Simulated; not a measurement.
## HgPd (P4/mmm): energy against the cell's spin moment

```
Hg Pd
1.0
     3.02600    0.00000    0.00000
     0.00000    3.02600    0.00000
     0.00000    0.00000    3.70200
Hg Pd
1 1
Direct
  0.00000 0.00000 0.00000
  0.50000 0.50000 0.50000
```

Geometry: a structure as deposited in COD; nothing is relaxed.

Common settings: PBE, 10×10×8 k mesh, Fermi–Dirac smearing of 0.08 eV. PAW means the program on its default frozen-core files; LAPW is all-electron LAPW. Site moments are integrated in spheres about the atoms, whose radii differ between the methods. Start moments of the first PAW run (μB): Pd2 0.6.

The total moment M of the cell is held by giving each spin its own Fermi level. Half their difference over μB is the field that would hold M, so μB·B = dF/dM. Energies count from each method's free run. The held moment starts spread evenly over Pd2.

Does the cell keep a net moment when the moments are free, and how does its energy change with a held moment?

The free run has no net moment (M = 0.00 μB). 
```
M (μB/cell)  ΔF PAW (meV/cell)  ΔF LAPW (meV/cell)  B, PAW (T)  largest site moment, PAW (μB)  pressure, PAW (GPa)
       0.00                0.0                   –           –                           0.00                  8.3
       0.10               +9.9                +9.8       +3310                           0.06                  8.3
       0.20              +35.7               +35.6       +5482                           0.12                  8.4
       0.35              +96.0               +96.0       +8594                           0.21                  8.8
       0.50             +189.5              +189.4      +12923                           0.30                  9.3
       0.75             +414.1                   –      +17864                           0.46                 10.3
       1.00             +702.0              +701.4      +22244                           0.60                 12.0
       1.40            +1320.0                   –      +30509                           0.83                 15.1
```

Separate runs put a uniform field on the spins (g = 2):

| field (T) | M PAW (μB/cell) | M LAPW (μB/cell) |
| --- | --- | --- |
| 200 | 0.006 | 0.006 |
| 1000 | 0.029 | 0.029 |
| 3000 | 0.089 | 0.089 |

The runs typed with the search for lower states off end where their start leads. Spin–orbit coupling is left out although heavy atoms are present. These are results for the start and cell typed. The real compound can order otherwise, in a larger cell, or not at all, since semilocal functionals at zero temperature often overstate magnetism.

Timing: 22 timed runs behind this (inputs of 2 atoms) took 4.1 s to 2.2 min of wall time each (median 13 s), on one thread of Arm Neoverse V2. Launch command: `dft run input.yaml --threads 1 --pin off --max-ram 3072MiB --backend cpu --events-out ev --progress --plain --runs-dir out`. The hosts were shared with other jobs. The program was a development build.
